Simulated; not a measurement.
Kick test of a cell of Ti₃Ga

It was relaxed at this level from a cell as deposited in COD.

All numbers below come from DFT PBE, scalar-relativistic, plane waves, PAW. Plane waves to 420 eV, a k mesh through Γ of 12×12×8 on the computed 8-atom cell and Gaussian smearing (0.10 eV); no spin polarisation.

The cell below (8 atoms, space group P6_3/mmc (No. 194)) is relaxed within its symmetry.

```
Ti Ga
1.0
     5.70179    0.00000    0.00000
    -2.85090    4.93790    0.00000
     0.00000    0.00000    4.64858
Ti Ga
6 2
Cartesian
  2.8509 3.2592 1.1621
  -1.3971 4.0986 3.4864
  1.4538 0.8393 1.1621
  0.0000 1.6787 3.4864
  4.2480 0.8393 1.1621
  1.3971 4.0986 3.4864
  0.0000 3.2919 1.1621
  2.8509 1.6460 3.4864
```

For the test it was strained at random (σ = 1.5 % a component), the atoms were moved at random (σ = 0.05 Å), and all was relaxed again on a coarse 6×6×6 mesh (in the run’s order of axes) with 0.20 eV smearing, with no symmetry imposed.

Question: Does it come back?

Answer: It returns, within 1 meV/atom of the unmoved cell on that mesh and with the same symmetry when read at 0.1 Å (Cmcm at 0.01 Å, so small strains and shifts remain). No instability shows in this cell; modes of other wave vectors, which need another repeat, aren't tested.

Wall time of the runs with 8 atoms in the input, where recorded: PBE single point, 13 s; PBE cell relaxation (2 runs), 3.7 to 7.1 min each. They ran on one thread of Intel Xeon Platinum 8259CL (Skylake/Cascade Lake). Each time covers all that its run computed. The hosts were shared, so the times are rough. The program was a development build.
